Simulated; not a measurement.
Does NbAgO3 in Pm-3m form from Ag2O and Nb2O5?

Plane-wave DFT with scalar-relativistic PAW potentials, cutoff 500 eV, Γ-centred meshes chosen by cell and gap, Gaussian smearing with energies taken to zero width. Every cell was relaxed (cell and atoms) in a run of its own, within the symmetry of its start. Functional: r2SCAN.

The ternary relaxed to Pm-3m, 5 atoms in the computed cell, a = 3.961 Å; sites (symmetry × multiplicity) Nb m-3m × 1, Ag m-3m × 1, O 4/mm.m × 3.

Total energies hold large constants for each element; a whole number of eV per atom of each element is taken off below, which cancels in a balanced reaction.

```csv
compound,lowest structure computed,structures tried,V (Å³/atom),gap on mesh (eV),"E (eV per formula unit, common shift removed)"
NbAgO3,Pm-3m,1,12.43,1.81,-9.7759
Ag2O,Pn-3m,1,17.93,0.24,-0.3159
Nb2O5,C2/c,2,12.07,3.11,-19.3975
```

Q: Balance the reaction and work out its energy at 0 K.

A: The balance is 1/2 Ag2O + 1/2 Nb2O5 → NbAgO3. ΔE = 0.081 eV per formula unit, 16.2 meV/atom, and the volume changes by -10.1 %. This form of the ternary lies above these binaries, so at 0 K it is at best metastable, by at least this much: a few tens of meV per atom are within reach of entropy at synthesis temperatures (k_BT is 86 meV at 1000 K), though mixing entropy favours a disordered solid solution, not this ordered cell. The ternary is denser, so pressure favours it: ΔE/ΔV with rigid cells gives about 2 GPa, a scale only, since the binaries may first turn into denser forms of their own. Against the elements it is bound by 2.05 eV/atom, 127 times the size of this reaction energy: the binaries together are bound more strongly still, and stability is decided by the small difference. A lower form of a binary that wasn't tried would raise the value, and a lower form of the ternary would lower it.

Cost: 5 timed runs behind this needed 11 s to 4 min of wall time each (median 29 s), on 1 to 2 threads of various AMD EPYC and Arm Neoverse processors (where recorded). Launch command of the longest: `dft run input.yaml --threads 1 --pin off --max-ram 3072MiB --backend cpu --events-out ev --progress --plain --runs-dir out`. Some hosts were shared with other jobs. The program was a development build.
